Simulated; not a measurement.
# Compressing TiSb$_{2}$: a fit and a missing row

TiSb$_{2}$, I4/mcm, a = 6.696 Å, c = 5.805 Å. The structure is a COD entry; whether it is the stable form wasn't checked. The program: r2SCAN, PAW, 500 eV, Γ-centred 8×8×8 mesh on 6 atoms, Gaussian smearing 0.10 eV; no spin polarisation. Shape and atoms are relaxed at each volume; pressure is positive in compression.

```
V (Å³/atom) P (GPa)
     20.385        ?
     21.036     3.04
     21.686    -0.01
     22.337    -2.58
     22.988    -4.76
```

Problem. Take V0 = 21.686 Å³/atom, count pressures from its P0 = -0.01 GPa, fit the third-order Birch–Murnaghan form to the other rows, and predict the missing pressure.

Solution. With the Eulerian strain f = ½[(V0/V)^(2/3) − 1] and y = (P − P0)/[3f(1 + 2f)^(5/2)], the form is the line y = B0 + 1.5 B0 (B0′ − 4) f. Rows (f, y): 0.01025, 94.3; -0.00976, 92.2; -0.01906, 91.5. Means f = -0.006190, y = 92.667; Σ(Δf)² = 0.0004487, ΣΔfΔy = 0.04353; the slope is their ratio. y = 93.27 + 97.03 f GPa, so B0 = 93.3 GPa and B0′ = 4 + 2 × (97.03)/(3 × 93.27) = 4.69. At V = 20.385, f = 0.02105, y = 95.31 and P = 6.66 GPa. The run gave 6.62 GPa, so the fit is 0.04 GPa too high, a small miss on the scale of the series. The form still works here, 33 % of the fitted range beyond its end.

Wall time of the runs with 6 atoms in the input, where recorded: r2SCAN cell relaxation, 1.7 min on one thread of Intel Xeon 6975P-C (Granite Rapids); r2SCAN fixed-volume relaxation (4 runs), 2.9 to 3.2 min each on one thread of Arm Neoverse V2. The times give a sense of scale, and aren't a controlled comparison. The hosts were shared, and the program was a development build.
